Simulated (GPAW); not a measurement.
Runs of GPAW 26.7.0 on InAs. Symmetry: P6_3mc, No. 186, hexagonal system. The conventional cell has a = 4.311 Å, b = 4.311 Å, c = 7.089 Å, α = 90.00°, β = 90.00°, γ = 120.00°. In (site symmetry 3m) has 4 As at 2.64 to 2.65 Å as nearest neighbours. Around As (site symmetry 3m) lie 4 In at 2.64 to 2.65 Å. Measurements of this composition are mostly on another form, of space group No. 216.

| task | level | potentials or basis | spin | cell | k mesh | cutoff (eV) | smearing | maxiter | optimizer | fmax | max steps | band path | gap on the mesh (eV) | pressure (GPa) | largest force (eV/Å) |
| --- | --- | --- | --- | --- | --- | --- | --- | --- | --- | --- | --- | --- | --- | --- | --- |
| single point | RPBE | the program's PAW data sets (release 1.2.1) made for this functional, pw | off | as given | 6 × 6 × 3 | 450 | fermi-dirac 0.05 eV | 80 | - | - | - | - | none | 2.5 | 0.02 |
| single point | LDA | the program's PAW data sets (release 1.2.1) made for this functional, pw | off | as given | 6 × 6 × 3 | 500 | fermi-dirac 0.01 eV | 150 | - | - | - | - | none | -2.9 | 0.01 |
| relaxation of cell and atoms | SCAN | GPAW PAW data sets (gpaw-data 1.2.1), pw | off | relaxed | 5 × 5 × 3 | 600 | fermi-dirac 0.05 eV | 150 | BFGS | 0.02 eV/Å | 60 | - | none | 0.0 | 0.02 |
| band structure | LDA | the program's PAW data sets (release 1.2.1) made for this functional, pw | SOC, no magnetisation | as given | 5 × 5 × 3 | 600 | fermi-dirac 0.05 eV | 150 | - | - | - | GMKGALHA,LM,KH | 0.06 | (a) | 0.01 |
| band structure | PBEint | PAW data sets generated in the run's folder for this functional, pw | SOC, no magnetisation | as given | 5 × 5 × 3 | 600 | fermi-dirac 0.05 eV | 150 | - | - | - | GMKGALHA,LM,KH | 0.06 | 0.1 | 0.02 |

Question: Estimate the missing entries.

Answer: (a) -2.4.

Caveats: this crystal is a semiconductor, whose small gap the functional closes, so the metal is an error of the method (some runs); the cutoff is short for stress and forces, so pressures can be off by a GPa or more (some runs); spin-orbit coupling was added after a scalar SCF, so levels and gaps hold it while energy, forces, pressure and moments don't (some runs); this program's spin-orbit splittings come out too wide for heavy elements (some runs); the real-space grid changes only in steps as the cell moves (some runs); the PAW data sets were made with another functional, which shifts forces and pressure a little (some runs).

A k mesh can miss the band edges, and rows without SOC leave out spin-orbit coupling on As, In.

A gap of «none» marks a metal or a gap under the smearing width.

Runs at the PBE level aren't shown here.

Wall time of the runs with 4 atoms in the input: RPBE single point, 24 s; LDA single point, 31 s; LDA band structure with spin-orbit coupling, 2.4 min; PBEint band structure with spin-orbit coupling, 3.6 min; SCAN cell relaxation, 7.3 min. They ran on one thread of Arm Neoverse V1 or Arm Neoverse V2. The times give a sense of scale, and aren't a controlled comparison. The hosts were shared with other jobs.
